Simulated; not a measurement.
SCF settings study, Ni

We look at Ni: a measured crystal structure (space group Fm-3m), with 1 atom per cell. Source: COD entry 9012986; the sample's temperature and pressure aren't taken into account, and it need not be the stable phase.

```xyz
1
Lattice="0.0000 1.7677 1.7677 1.7677 0.0000 1.7677 1.7677 1.7677 0.0000" Properties=species:S:1:pos:R:3 pbc="T T T"
Ni    0.0000    0.0000    0.0000
```

Atoms are numbered from 1 in the order listed.

Level of theory: DFT, PBE, PAW, plane waves, scalar-relativistic.

```
Plane-wave cutoff : 420 eV
k-point mesh      : 12×12×12 (Γ-centred)
Occupations       : Fermi–Dirac smearing, 0.1 eV
Valence electrons : 18
Spin              : off
```

The starting density is a sum of atomic densities corrected by a trained network, so it is already close to self-consistency.

Spin is off, though the compound may be magnetic.

Command:
```sh
dft run input.yaml --threads 2 --pin off --max-ram 5120MiB --backend cpu --events-out ev --progress --plain --runs-dir out
```

Machine: 2 threads of Arm Neoverse V1, on a shared host.

One run per row. The search for lower states is off throughout, and rows that name a mixer don't switch to direct minimisation unless they say so. “A, then B” is a new run with the settings A changed by B. Counts include iterations that the program adds to test a close or to solve more bands, and some failed runs stop two short of their limit.

| settings | iteration limit | outcome | wall time (s) | result against the default run |
| --- | --- | --- | --- | --- |
| default SCF settings | default | converged in 6 iterations | 0.6 | reference |
| Fermi–Dirac width 0.01 eV, no switch to direct minimisation | 100 | converged in 6 iterations | 0.58 | free energy shifted by +51.2 meV/atom, zero-width estimate shifted by +9.7 meV/atom, pressure -4.2 GPa against -3.5 |
| direct minimisation | 150 | converged in 4 iterations | 1 | the same free energy |
| density-residual threshold 1e-3 eV | default | converged in 6 iterations | 0.57 | the same free energy, the program's other tests kept it going past the loose threshold |
| linear mixing, β 0.2, no preconditioner | 100 | converged in 14 iterations | 0.74 | the same free energy |
| cutoff 120 eV | 100 | converged in 15 iterations | 0.48 | free energy shifted by +283046 meV/atom, so these numbers say nothing of the material, pressure -675.8 GPa against -3.5 |
| cutoff in an unknown unit | default | input refused | 0.02 | YAML parse error: error: line 12 column 12: unknown unit factor `ev/atom` [...] |
| 2 bands beyond the filled ones | 100 | converged in 6 iterations | 0.55 | the same free energy |
| linear mixing, β 0.7, Kerker | 100 | not converged after 100 iterations | 8.9 | cycles |
| linear mixing, β 0.7, Kerker, then preconditioner removed | 100 | not converged after 100 iterations | 10 | cycles |
| linear mixing, β 0.7, Kerker, then β lowered to 0.175 | 100 | converged in 20 iterations | 0.87 | the same free energy |
| linear mixing, β 0.7, Kerker, then mixing history raised to 8 | 100 | converged in 6 iterations | 0.58 | the same free energy |
| linear mixing, β 0.7, Kerker, then a switch to direct minimisation allowed after 20 iterations, with a limit of 100 | 100 | converged in 24 iterations | 2 | the same free energy |
| Anderson, β 0.8, history 4, no preconditioner | 100 | converged in 5 iterations | 0.54 | the same free energy |

With the default settings (MSR1 mixing, preconditioner none) the run converges, with no gap on the k-mesh. At the default threshold and band count the same state takes 4 iterations at best (“direct minimisation”) and 24 at worst (“linear mixing, β 0.7, Kerker, then a switch to direct minimisation allowed after 20 iterations, with a limit of 100”). 3 of 14 runs gave no result.
